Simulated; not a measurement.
Crystal: TiCdO3.

```
Cd Ti O
1.0
     2.62411    1.51503    4.96902
    -2.62411    1.51503    4.96902
     0.00000   -3.03006    4.96902
Cd Ti O
2 2 6
Cartesian
  0.0000 0.0000 5.0982
  0.0000 0.0000 9.8088
  0.0000 0.0000 2.3255
  0.0000 0.0000 12.5816
  0.7348 -1.7271 8.7952
  1.1284 1.4999 8.7952
  -1.8631 0.2273 8.7952
  -0.7348 1.7271 6.1119
  -1.1284 -1.4999 6.1119
  1.8631 -0.2273 6.1119
```

```yaml
Program: an electronic-structure code
Task: single point
Functional: PBE
Potentials_or_basis: built-in PAW
Cutoff: "420 eV (not typed: the program's choice for these potentials)"
k_mesh: 6 × 6 × 6
Occupations: fermi-dirac, width 0.05 eV
Spin: no spin polarisation
```

On this cell: pressure 17.4 GPa; largest force 7.492 eV/Å; band gap on the k mesh 0.72 eV, indirect (least direct gap 0.77 eV).

The same run follows on a disturbed copy (atoms moved at random, drawn with an rms of 0.05 Å):

```
CELL_PARAMETERS angstrom
2.62411 1.51503 4.96902
-2.62411 1.51503 4.96902
0.00000 -3.03006 4.96902
ATOMIC_POSITIONS crystal
Cd 0.33893 0.32346 0.36340
Cd 0.64538 0.66576 0.67056
Ti 0.14856 0.15287 0.15519
Ti 0.84242 0.84207 0.84574
O 0.52773 0.26757 0.97623
O 0.97532 0.53313 0.26417
O 0.25528 0.97938 0.53714
O 0.45831 0.73665 0.03121
O 0.02781 0.46373 0.73702
O 0.74486 0.01970 0.45498
```

**Question.** What changes?

**Answer.** The energy moves by +169.5 meV/atom; pressure 21.9 GPa; largest force 10.218 eV/Å; band gap on the k mesh 0.55 eV, indirect (least direct gap 0.61 eV).

Forces on the atoms (eV/Å):
```
Cd  -1.230  2.375  8.378
Cd   1.492  0.266 -9.538
Ti  -0.061  0.054 -0.010
Ti   0.125 -0.169  0.979
O    3.825  1.636 -6.260
O   -3.771  2.356 -6.318
O    0.525 -5.836 -8.371
O   -4.299 -2.890  7.425
O    3.052 -2.874  6.505
O    0.341  5.081  7.208
```

Stress tensor (GPa, compression positive):
```
23.58 -1.60 -1.26
-1.60 25.17  1.36
-1.26  1.36 16.99
```

Caveats: so large a pressure means that the cell lies far from this level's equilibrium, or that cutoff or potentials fall short (some runs); forces of over 1 eV/Å show positions far from the minimum, so gaps and moduli don't describe the material at rest (some runs).

A k mesh can miss the band edges.

Of two timed runs behind this (PBE single point; inputs of 10 atoms), the shorter took 7.2 s of wall time and the longer 28 s, on 4 threads of Arm Neoverse V1. Launch command: `dft run input.yaml --threads 4 --pin off --max-ram 11264MiB --backend cpu --events-out ev --progress --plain --runs-dir out`. The hosts were shared with other jobs. The program was a development build.
